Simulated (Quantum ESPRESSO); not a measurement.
HgS: zone-centre phonons under several settings

```
CELL_PARAMETERS angstrom
0.00000 2.92585 2.92585
2.92585 0.00000 2.92585
2.92585 2.92585 0.00000
ATOMIC_POSITIONS crystal
Hg 0.00000 0.00000 0.00000
S 0.75000 0.75000 0.75000
```

Measurements of this composition are mostly on another form, of space group No. 152.

All runs used Quantum ESPRESSO 7.5; k mesh 8 × 8 × 8; no spin polarisation; cutoff 898 eV.

| level | potentials | geometry | occupations | volume (Å³/atom) | pressure (GPa) | lowest optical mode without the field (cm⁻¹) |
| --- | --- | --- | --- | --- | --- | --- |
| BLYP | PseudoDojo 0.4.1 SR PBE standard | given cell, atoms relaxed | methfessel-paxton, width 0.136 eV | 25.05 | 8.4 | 192 |
| PBE | PseudoDojo 0.4.1 SR PBE standard | relaxed cell | gaussian, width 0.136 eV | 26.82 | 0.0 | 151 |
| PBE | PseudoDojo 0.4.1 SR PBE standard | given cell, atoms relaxed | cold, width 0.136 eV | 25.05 | 4.1 | 180 |
| PBEsol | PseudoDojo 0.4.1 SR PBEsol standard | relaxed cell | cold, width 0.2 eV | ? | 0.0 | ? |
| PBEsol | PseudoDojo 0.4.1 SR PBEsol standard | given cell, atoms relaxed | methfessel-paxton, width 0.2 eV | 25.05 | 0.7 | 175 |

Problem. What stands in the row left open?

Solution. Volume 25.32 Å³/atom; lowest optical mode without the field 170 cm⁻¹.

Caveats: the cell is more than 3 GPa from zero pressure, which shifts response properties (some runs); the potentials were made for another functional, which shifts forces and pressure (some runs).

Wall-clock times: PBEsol phonon run (2 runs), 5.5 to 6.9 min each on one thread of AMD EPYC 9R14 (Zen 4); BLYP phonon run, 12 min on one thread of Arm Neoverse V1; PBE phonon run (2 runs), 11 to 15 min each on one thread of Arm Neoverse V1. The times give a sense of scale, and aren't a controlled comparison. The hosts were shared with other jobs, which can slow a run.
